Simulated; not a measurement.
Ho on a Zn site in ZnF2: two starts of the same cell

Level of theory: PBEsol+U (Ho 4 eV), collinear spin, scalar-relativistic; plane waves to 420 eV (PAW set soft_2), k-mesh 2×2×2.

The host crystal:

```cif
data_structure
_symmetry_space_group_name_H-M 'P 1'
_symmetry_Int_Tables_number 1
_cell_length_a 4.7172
_cell_length_b 4.7172
_cell_length_c 3.1287
_cell_angle_alpha 90.000
_cell_angle_beta 90.000
_cell_angle_gamma 90.000
_cell_volume 69.62
loop_
_atom_site_label
_atom_site_type_symbol
_atom_site_fract_x
_atom_site_fract_y
_atom_site_fract_z
_atom_site_occupancy
Zn1 Zn 0.50000 0.50000 0.50000 1
Zn2 Zn 0.00000 0.00000 0.00000 1
F1 F 0.69616 0.69616 0.00000 1
F2 F 0.80384 0.19616 0.50000 1
F3 F 0.30384 0.30384 0.00000 1
F4 F 0.19616 0.80384 0.50000 1
```

The dopant sits at (0.500, 0.500, 0.500) in fractions of that cell, in a supercell of 24 atoms (matrix rows [[1,1,0],[-1,1,0],[0,-1,2]]). It takes 1 of 8 such atoms, so the crystal is heavily doped. Both runs start Ho with the same moment, and its neighbours at different places; then the atoms relax.

```json
{"start": "first (2.03 to 2.04 Å to the neighbours)", "starting moment on Ho (μB)": "4", "final moment along the start's (μB)": "3.23", "moment of the cell (μB)": "3.25", "4f electrons (Löwdin, with covalent weight)": "10.7", "nearest neighbours (Å)": "6 F at 2.15 to 2.24", "gap on the mesh (eV)": "0.00", "carrier in a band of the host": "yes"}
{"start": "second (2.05 to 2.14 Å to the neighbours)", "starting moment on Ho (μB)": "4", "final moment along the start's (μB)": "3.23", "moment of the cell (μB)": "3.25", "4f electrons (Löwdin, with covalent weight)": "10.7", "nearest neighbours (Å)": "6 F at 2.15 to 2.24", "gap on the mesh (eV)": "0.00", "carrier in a band of the host": "yes"}
```

**Question.** Which start ends lower?

**Answer.** Neither: both end within 0.01 eV.

Caveats: a carrier lies in a band of the host or at its edge, so the energy may hold band filling; bands were filled unevenly over the k points at some point of the run; open f or d shells may hold a state above the lowest; state may not be the lowest; the supercell is small; the atoms kept the symmetry of the start, so a distorted state could lie lower; a known weakness of the program can leave open 4f or 5f shells on a higher state.

Timing: 7 of the runs behind this needed 2.1 s to 2.7 min of wall time each (median 21 s), on 8 threads of Arm Neoverse V2. For example: PBEsol single point (24 atoms), 2.1 s; PBEsol cell relaxation (6 atoms), 7.4 s; PBEsol phonon run, 21 s; PBEsol+U relaxation (3 runs, 24 atoms), 55 s to 2.7 min each. Launch command: `dft run input.yaml --threads 8 --pin off --max-ram 16384MiB --backend cpu --events-out ev --progress --plain --runs-dir out`. This isn't a like-for-like benchmark. The machines were shared, and the program was a development build.
